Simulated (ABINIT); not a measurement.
## WO3 in ABINIT: the effect of functional

The system is WO3.

```xyz
4
Lattice="3.8062 0.0000 0.0000 0.0000 3.8062 0.0000 0.0000 0.0000 3.8062" Properties=species:S:1:pos:R:3 pbc="T T T"
W     0.0000    0.0000    0.0000
O     1.9031    0.0000    0.0000
O     0.0000    1.9031    0.0000
O     0.0000    0.0000    1.9031
```

The cell comes from a database or a generator and needn't be the stable form of this composition.

Alike in all runs:

```yaml
Program: ABINIT 10.8.3 (patched build)
Task: band structure
k_mesh: 7 × 7 × 7
Occupations: fermi-dirac, width 0.05 eV
Spin: no spin polarisation
```

```tsv
functional	potentials or basis	cutoff	gap on the mesh (eV)
LDA	JTH PAW LDA v2.0	626 eV	0.56
PBEsol	JTH PAW PBE v2.0	626 eV	0.60
r2SCAN	JTH PAW PBE v2.0	762 eV	?
TB-mBJ	JTH PAW LDA v2.0	762 eV	1.74
```

Q: What does the run with functional r2SCAN give?

A: gap on the mesh 0.98 eV.

Caveats: spin-orbit coupling is left out, which moves the levels of the heavy elements; the atomic spheres overlap; the constant c of TB-mBJ comes from the pseudo density here, which moves gaps by up to 0.3 eV between sets of potentials (some runs).

A k mesh can miss the band edges.

Wall-clock times with 4 atoms in the input: LDA band structure, 53 s; PBEsol band structure, 72 s; r2SCAN band structure, 4.1 min; TB-mBJ band structure, 16 min. They ran on one thread of Intel Xeon Platinum 8488C (Sapphire Rapids). Launch command: `abinit run.abi > log 2>&1`. Each time covers all that its run computed. The hosts were shared with other jobs.
